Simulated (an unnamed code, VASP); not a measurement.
# Ga2O3 (R-3c): VASP beside the unnamed code

One calculation is typed for both programs; each brings its own data sets. How far apart do they land? Of the first pair: The cell is taken from a series of runs on this material, whose earlier steps may have relaxed, scaled, displaced or heated it; both programs get it as it stands.

Calculated with the unnamed code; plane waves, with VASP 6.6.1 beside it; PBEsol.

## (1) The starting structure

Symmetry: R-3c, No. 167, trigonal system. The conventional cell has a = 5.000 Å, b = 5.000 Å, c = 13.448 Å, α = 90.00°, β = 90.00°, γ = 120.00°. Nearest to Ga lie 6 O at 1.93 to 2.08 Å. Nearest to O lie 4 Ga at 1.93 to 2.08 Å. Farther neighbours and most contacts between anions are not listed.

## (2) VASP: single point, PBEsol, pair 1

A single point takes one fixed geometry, so differences don't come from the geometry; what else differs is listed under the comparison.

Lines of VASP's logs that name or quote its potential files are left out.

INCAR reads:

```
SYSTEM = Ga2O3
PREC = Accurate
ENCUT = 520
EDIFF = 1E-06
NELM = 120
ISMEAR = -1
SIGMA = 0.01
LREAL = .FALSE.
ALGO = Normal
GGA = PS
NBANDS = 54
LORBIT = 11
LWAVE = .FALSE.
LCHARG = .FALSE.
ISIF = 2
ISYM = 2
LASPH = .TRUE.
GGA_COMPAT = .FALSE.
EFERMI = MIDGAP
KPAR = 8
```

POSCAR reads:

```
Ga2O3
1.0
    2.5002469507      1.4435182687      4.4825511900
   -2.5002469541      1.4435182715      4.4825511910
    0.0000000007     -2.8870364857      4.4825512090
Ga O
4 6
Direct
    0.8556378034      0.8556378034      0.8556378034
    0.6443621966      0.6443621966      0.6443621966
    0.1443621966      0.1443621966      0.1443621966
    0.3556378034      0.3556378034      0.3556378034
    0.7500000000      0.4469089355      0.0530910645
    0.4469089355      0.0530910645      0.7500000000
    0.0530910645      0.7500000000      0.4469089355
    0.2500000000      0.5530910645      0.9469089355
    0.9469089355      0.2500000000      0.5530910645
    0.5530910645      0.9469089355      0.2500000000
```

KPOINTS reads:

```
Points of the shifted mesh
64
Reciprocal
 0.1250000000  0.1250000000  0.1250000000 1
 0.1250000000  0.1250000000  0.3750000000 1
 0.1250000000  0.1250000000  0.6250000000 1
 0.1250000000  0.1250000000  0.8750000000 1
 0.1250000000  0.3750000000  0.1250000000 1
 0.1250000000  0.3750000000  0.3750000000 1
 0.1250000000  0.3750000000  0.6250000000 1
 0.1250000000  0.3750000000  0.8750000000 1
 0.1250000000  0.6250000000  0.1250000000 1
 0.1250000000  0.6250000000  0.3750000000 1
 0.1250000000  0.6250000000  0.6250000000 1
 0.1250000000  0.6250000000  0.8750000000 1
 0.1250000000  0.8750000000  0.1250000000 1
 0.1250000000  0.8750000000  0.3750000000 1
 0.1250000000  0.8750000000  0.6250000000 1
 0.1250000000  0.8750000000  0.8750000000 1
 0.3750000000  0.1250000000  0.1250000000 1
 0.3750000000  0.1250000000  0.3750000000 1
 0.3750000000  0.1250000000  0.6250000000 1
 0.3750000000  0.1250000000  0.8750000000 1
 0.3750000000  0.3750000000  0.1250000000 1
 0.3750000000  0.3750000000  0.3750000000 1
 0.3750000000  0.3750000000  0.6250000000 1
 0.3750000000  0.3750000000  0.8750000000 1
 0.3750000000  0.6250000000  0.1250000000 1
 0.3750000000  0.6250000000  0.3750000000 1
 0.3750000000  0.6250000000  0.6250000000 1
 0.3750000000  0.6250000000  0.8750000000 1
 0.3750000000  0.8750000000  0.1250000000 1
 0.3750000000  0.8750000000  0.3750000000 1
 0.3750000000  0.8750000000  0.6250000000 1
 0.3750000000  0.8750000000  0.8750000000 1
 0.6250000000  0.1250000000  0.1250000000 1
 0.6250000000  0.1250000000  0.3750000000 1
 0.6250000000  0.1250000000  0.6250000000 1
 0.6250000000  0.1250000000  0.8750000000 1
 0.6250000000  0.3750000000  0.1250000000 1
 0.6250000000  0.3750000000  0.3750000000 1
 0.6250000000  0.3750000000  0.6250000000 1
 0.6250000000  0.3750000000  0.8750000000 1
 0.6250000000  0.6250000000  0.1250000000 1
 0.6250000000  0.6250000000  0.3750000000 1
 0.6250000000  0.6250000000  0.6250000000 1
 0.6250000000  0.6250000000  0.8750000000 1
 0.6250000000  0.8750000000  0.1250000000 1
 0.6250000000  0.8750000000  0.3750000000 1
 0.6250000000  0.8750000000  0.6250000000 1
 0.6250000000  0.8750000000  0.8750000000 1
 0.8750000000  0.1250000000  0.1250000000 1
 0.8750000000  0.1250000000  0.3750000000 1
 0.8750000000  0.1250000000  0.6250000000 1
 0.8750000000  0.1250000000  0.8750000000 1
 0.8750000000  0.3750000000  0.1250000000 1
 0.8750000000  0.3750000000  0.3750000000 1
 0.8750000000  0.3750000000  0.6250000000 1
 0.8750000000  0.3750000000  0.8750000000 1
 0.8750000000  0.6250000000  0.1250000000 1
 0.8750000000  0.6250000000  0.3750000000 1
 0.8750000000  0.6250000000  0.6250000000 1
 0.8750000000  0.6250000000  0.8750000000 1
 0.8750000000  0.8750000000  0.1250000000 1
 0.8750000000  0.8750000000  0.3750000000 1
 0.8750000000  0.8750000000  0.6250000000 1
 0.8750000000  0.8750000000  0.8750000000 1
```

PAW data sets: Ga_d and O (PBE family, release 64).

Started as:

```bash
$ mpirun -np 8 vasp_std
```

Numbers of over 12 decimals in the logs are rounded to 6 here.

The log of the run:

```text
[banner, memory and clock lines left out]
running    8 mpi-ranks, on    1 nodes
 distrk:  each k-point on    1 cores,    8 groups
 distr:  one band on    1 cores,    1 groups

 POSCAR found type information on POSCAR GaO
 POSCAR found :  2 types and      10 ions
|                                                                             |
|           W    W    AA    RRRRR   N    N  II  N    N   GGGG   !!!           |
|           W    W   A  A   R    R  NN   N  II  NN   N  G    G  !!!           |
|           W    W  A    A  R    R  N N  N  II  N N  N  G       !!!           |
|           W WW W  AAAAAA  RRRRR   N  N N  II  N  N N  G  GGG   !            |
|           WW  WW  A    A  R   R   N   NN  II  N   NN  G    G                |
|           W    W  A    A  R    R  N    N  II  N    N   GGGG   !!!           |
|                                                                             |
|     For optimal performance we recommend to set                             |
|       NCORE = 2 up to number-of-cores-per-socket                            |
|     NCORE specifies how many cores store one orbital (NPAR=cpu/NCORE).      |
|     This setting can greatly improve the performance of VASP for DFT.       |
|     The default, NCORE=1 might be grossly inefficient on modern             |
|     multi-core architectures or massively parallel machines. Do your        |
|     Unfortunately you need to use the default for GW and RPA                |
|     calculations (for HF NCORE is supported but not extensively tested      |
|     yet).                                                                   |
|                                                                             |

|                                                                             |
|               ----> ADVICE to this user running VASP <----                  |
|                                                                             |
|     You enforced a specific xc type in the INCAR file but a different       |
|     [... a line on the potential file left out ...]
|     I HOPE YOU KNOW WHAT YOU ARE DOING!                                     |
|                                                                             |

 LDA part: xc-table for (Slater+PW92), standard interpolation
 POSCAR, INCAR and KPOINTS ok, starting setup
 FFT: planning ... GRIDC
 FFT: planning ... GRID_SOFT
 FFT: planning ... GRID
 WAVECAR not read
 entering main loop
       N       E                     dE             d eps       ncg     rms          rms(c)
DAV:   1     0.119757636676E+04    0.11976E+04   -0.40069E+04  8236   0.306E+03
DAV:   2     0.194254198067E+03   -0.10033E+04   -0.94793E+03  7048   0.815E+02
DAV:   3    -0.508873210878E+02   -0.24514E+03   -0.23839E+03  7926   0.262E+02
DAV:   4    -0.705463630924E+02   -0.19659E+02   -0.19440E+02  8682   0.803E+01
DAV:   5    -0.712636579019E+02   -0.71729E+00   -0.71572E+00  9032   0.156E+01    0.157E+01
DAV:   6    -0.638146535568E+02    0.74490E+01   -0.25672E+01 12400   0.593E+01    0.454E+00
DAV:   7    -0.638930537714E+02   -0.78400E-01   -0.25735E+00  7736   0.879E+00    0.314E+00
DAV:   8    -0.638390364965E+02    0.54017E-01   -0.46322E-01 10470   0.512E+00    0.129E+00
DAV:   9    -0.638067464801E+02    0.32290E-01   -0.16629E-01 11078   0.439E+00    0.148E-01
DAV:  10    -0.638076271942E+02   -0.88071E-03   -0.10147E-02  9314   0.913E-01    0.492E-02
DAV:  11    -0.638076892760E+02   -0.62082E-04   -0.11046E-03  8880   0.410E-01    0.262E-02
DAV:  12    -0.638076972573E+02   -0.79813E-05   -0.17472E-04  8460   0.113E-01    0.161E-02
DAV:  13    -0.638076973914E+02   -0.13411E-06   -0.25100E-05  9634   0.286E-02    0.267E-03
DAV:  14    -0.638076971455E+02    0.24592E-06   -0.15353E-06  5362   0.889E-03
   1 F= -.63807697E+02 E0= -.63807697E+02  d E =0.000000E+00
```

From OUTCAR (step 2):

```text
ion  position               nearest neighbor table
   1  0.856  0.856  0.856-   8 1.93  10 1.93   9 1.93   6 2.08   7 2.08   5 2.08   2 2.84
   2  0.644  0.644  0.644-   8 1.93   9 1.93  10 1.93   7 2.08   6 2.08   5 2.08   1 2.84
   3  0.144  0.144  0.144-   5 1.93   6 1.93   7 1.93  10 2.08   9 2.08   8 2.08   4 2.84
   4  0.356  0.356  0.356-   5 1.93   7 1.93   6 1.93   9 2.08  10 2.08   8 2.08   3 2.84
   5  0.750  0.447  0.053-   3 1.93   4 1.93   2 2.08   1 2.08
   6  0.447  0.053  0.750-   3 1.93   4 1.93   1 2.08   2 2.08
   7  0.053  0.750  0.447-   4 1.93   3 1.93   2 2.08   1 2.08
   8  0.250  0.553  0.947-   1 1.93   2 1.93   4 2.08   3 2.08
   9  0.947  0.250  0.553-   2 1.93   1 1.93   4 2.08   3 2.08
  10  0.553  0.947  0.250-   1 1.93   2 1.93   3 2.08   4 2.08

  LATTYP: Found a trigonal (rhomboedric) cell.
 ALAT       =     5.3318144202
 COS(alpha) =     0.5602095850

 Subroutine GETGRP returns: Found 12 space group operations
 (whereof  6 operations were pure point group operations)

The static configuration has the point symmetry S_6 .
 The point group associated with its full space group is D_3d.

   k-points           NKPTS =     64   k-points in BZ     NKDIM =     64   number of bands    NBANDS=     54

   dimension x,y,z NGX =    40 NGY =   40 NGZ =   40
   dimension x,y,z NGXF=    80 NGYF=   80 NGZF=   80

   ENCUT  =  520.0 eV  38.22 Ry    6.18 a.u.   9.91  9.91  9.91*2*pi/ulx,y,z

   NELECT =      88.0000    total number of electrons

 k-points in reciprocal lattice and weights: Points of the shifted mesh
   0.12500000  0.12500000  0.12500000       0.016
   0.12500000  0.12500000  0.37500000       0.016
   0.12500000  0.12500000  0.62500000       0.016
   0.12500000  0.12500000  0.87500000       0.016
   0.12500000  0.37500000  0.12500000       0.016
   0.12500000  0.37500000  0.37500000       0.016
   0.12500000  0.37500000  0.62500000       0.016
   0.12500000  0.37500000  0.87500000       0.016
   0.12500000  0.62500000  0.12500000       0.016
[...]
0.87500000  0.87500000  0.62500000       0.016
   0.87500000  0.87500000  0.87500000       0.016

 average (electrostatic) potential at core
       1 -63.3585       2 -63.3585       3 -63.3585       4 -63.3585       5 -69.1245
       6 -69.1245       7 -69.1245       8 -69.1245       9 -69.1245      10 -69.1245

 E-fermi :   5.8692

 k-point     1 :       0.1250    0.1250    0.1250
  band No.  band energies     occupation
    ...
     40       3.8789      2.00000
     41       3.9955      2.00000
     42       3.9955      2.00000
     43       4.1391      2.00000
     44       4.1391      2.00000
     45       7.4953      0.00000
     46      10.9372      0.00000
     47      11.0080      0.00000
     48      13.1393      0.00000
     49      14.3223      0.00000
    ...

 k-point     2 :       0.1250    0.1250    0.3750
  band No.  band energies     occupation
    ...
     40       3.3806      2.00000
     41       3.5330      2.00000
     42       3.9291      2.00000
     43       4.0191      2.00000
     44       4.2432      2.00000
     45       9.1317      0.00000
     46      11.0062      0.00000
     47      11.3605      0.00000
     48      12.4909      0.00000
     49      12.9872      0.00000
    ...

 k-point     3 :       0.1250    0.1250    0.6250
  band No.  band energies     occupation
    ...
     40       3.3623      2.00000
     41       3.4876      2.00000
     42       3.6136      2.00000
     43       4.0797      2.00000
     44       4.1604      2.00000
     45      10.4248      0.00000
     46      10.8204      0.00000
     47      10.9846      0.00000
     48      11.2703      0.00000
     49      13.4767      0.00000
    ...

  Total        0.4438747      0.4438747      0.4615357     -0.0000000     -0.0000000     -0.0000000
  in kB        7.3263769      7.3263769      7.6178803     -0.0000000     -0.0000000     -0.0000000
  external PRESSURE =       7.4235447 kB  Pullay stress =       0.0000000 kB

  energy-cutoff  :      520.00
  volume of cell :       97.07
      direct lattice vectors                 reciprocal lattice vectors
     2.500246951  1.443518269  4.482551190     0.199980246  0.115458649  0.074362415
    -2.500246954  1.443518271  4.482551191    -0.199980246  0.115458649  0.074362415
     0.000000001 -2.887036486  4.482551209    -0.000000000 -0.230917297  0.074362416

 POSITION                                       TOTAL-FORCE (eV/Angst)
 -----------------------------------------------------------------------------------
     -0.00000      0.00000     11.50632        -0.000000      0.000000      0.034138
     -0.00000      0.00000      8.66516         0.000000     -0.000000     -0.034138
     -0.00000      0.00000      1.94133         0.000000     -0.000000     -0.034138
     -0.00000      0.00000      4.78249        -0.000000      0.000000      0.034138
      0.75780      1.57448      5.60319        -0.005817      0.010076     -0.000000
      0.98464     -1.44352      5.60319         0.011634     -0.000000     -0.000000
     -1.74244     -0.13097      5.60319        -0.005817     -0.010076      0.000000
     -0.75780     -1.57448      7.84446         0.005817     -0.010076      0.000000
      1.74244      0.13097      7.84446         0.005817      0.010076     -0.000000
     -0.98464      1.44352      7.84446        -0.011634      0.000000      0.000000
 -----------------------------------------------------------------------------------
    total drift:                               -0.000000      0.000000     -0.000000

  FREE ENERGIE OF THE ION-ELECTRON SYSTEM (eV)
  ---------------------------------------------------
  free  energy   TOTEN  =       -63.8076971455 eV

  energy  without entropy=      -63.8076971455  energy(sigma->0) =      -63.80769715

 total charge
# of ion       s       p       d       tot
------------------------------------------
    1        0.675   0.743  10.255  11.673
    2        0.675   0.743  10.255  11.673
    3        0.675   0.743  10.255  11.673
    4        0.675   0.743  10.255  11.673
    5        1.553   3.494   0.000   5.047
    6        1.553   3.494   0.000   5.047
    7        1.553   3.494   0.000   5.047
    8        1.553   3.494   0.000   5.047
    9        1.553   3.494   0.000   5.047
   10        1.553   3.494   0.000   5.047
--------------------------------------------------
tot         12.019  23.934  41.020  76.973

[... 3 further parts left out ...]
```

The run ends at a pressure of 0.74 GPa, with forces up to 0.034 eV/Å.

(Part 1 of 3 ends here.)

[Lines on the potential files, build, host, timing and source positions are cut from VASP's logs without a mark.]

[Logs are printed without paths, hosts, clocks, repeated set-up lines and the standing remarks that a program may print on its own settings, such as how far it seeks lower states.]

[Hosts, paths, dates, database ids (printed as entryN), source tags and the programs' standing remarks are cut or masked in the printed files.]

[VASP runs that did not converge can be left out without a line of their own.]
